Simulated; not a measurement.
# GdTlTe₂ (R-3m): the volume from the results

```
Gd Tl Te
1.0
     2.24620    1.29684    8.12865
    -2.24620    1.29684    8.12865
     0.00000   -2.59369    8.12865
Gd Tl Te
1 1 2
Direct
  0.00000 0.00000 0.00000
  0.50000 0.50000 0.50000
  0.73841 0.73841 0.73841
  0.26159 0.26159 0.26159
```

The reference geometry is a structure from the Materials Project; nothing is relaxed.

Settings: PBE, 7×7×7 k mesh, Fermi–Dirac smearing of 0.05 eV. PAW means the program on its default frozen-core files. Site moments are integrated in spheres about the atoms. Start moments (μB): Gd1 -7.

The cell is scaled evenly, and every run starts from the same moments. Some of the runs:

| V/V₀ | cell moment (μB) | largest site moment (μB) | F − F(V₀) (meV/atom) | pressure (GPa) |
| --- | --- | --- | --- | --- |
| 0.85 | 6.99 | 6.90 | 135 | 8.9 |
| 0.9 | 6.99 | 6.91 | 58 | 5.3 |
| 1.05 | 6.99 | 6.92 | 6 | -1.3 |

Task: Another run of the series gave cell moment (μB) = 6.99, largest site moment (μB) = 6.92, F − F(V₀) (meV/atom) = 87, pressure (GPa) = -4.0. At which V/V₀ was it made?
A. 0.8
B. 1.18
C. 0.72
D. 1.1
E. 0.95

Result: B. V/V₀ = 1.18.

Task: Another run of the series gave cell moment (μB) = 6.99, largest site moment (μB) = 6.92, F − F(V₀) (meV/atom) = 15, pressure (GPa) = 2.5. At which V/V₀ was it made?
A. 0.8
B. 1.18
C. 0.95
D. 1.1
E. 0.72

Result: C. V/V₀ = 0.95.

The whole series:

```csv
V/V₀,cell moment (μB),largest site moment (μB),F − F(V₀) (meV/atom),pressure (GPa)
0.72,7.00,6.87,589,24.4
0.8,6.99,6.89,259,13.6
0.85,6.99,6.90,135,8.9
0.9,6.99,6.91,58,5.3
0.95,6.99,6.92,15,2.5
1,6.99,6.92,0,0.3
1.05,6.99,6.92,6,-1.3
1.1,6.99,6.92,28,-2.6
1.18,6.99,6.92,87,-4.0
```

Without U a semilocal functional puts the f levels too near the Fermi level, which can change moments and the order of magnetic states; site and cell moments are spin moments. Under strong compression frozen cores are worth checking against an all-electron run. Spin–orbit coupling is left out although heavy atoms are present. With open f shells a run can end in a state that isn't the lowest. These are results for the start and cell typed. The real compound can order otherwise, in a larger cell, or not at all, since semilocal functionals without spin fluctuations often overstate magnetism; near a collapse of the moment, mesh and smearing move it by tens of per cent.

Time and hardware: 9 timed runs behind this (inputs of 4 atoms) needed 23 to 41 s of wall time each (median 37 s), on 2 threads of Arm Neoverse V1. Launch command: `dft run input.yaml --threads 2 --pin off --max-ram 6144MiB --backend cpu --events-out ev --progress --plain --runs-dir out`. The hosts were shared, so the times are rough. The program was a development build.
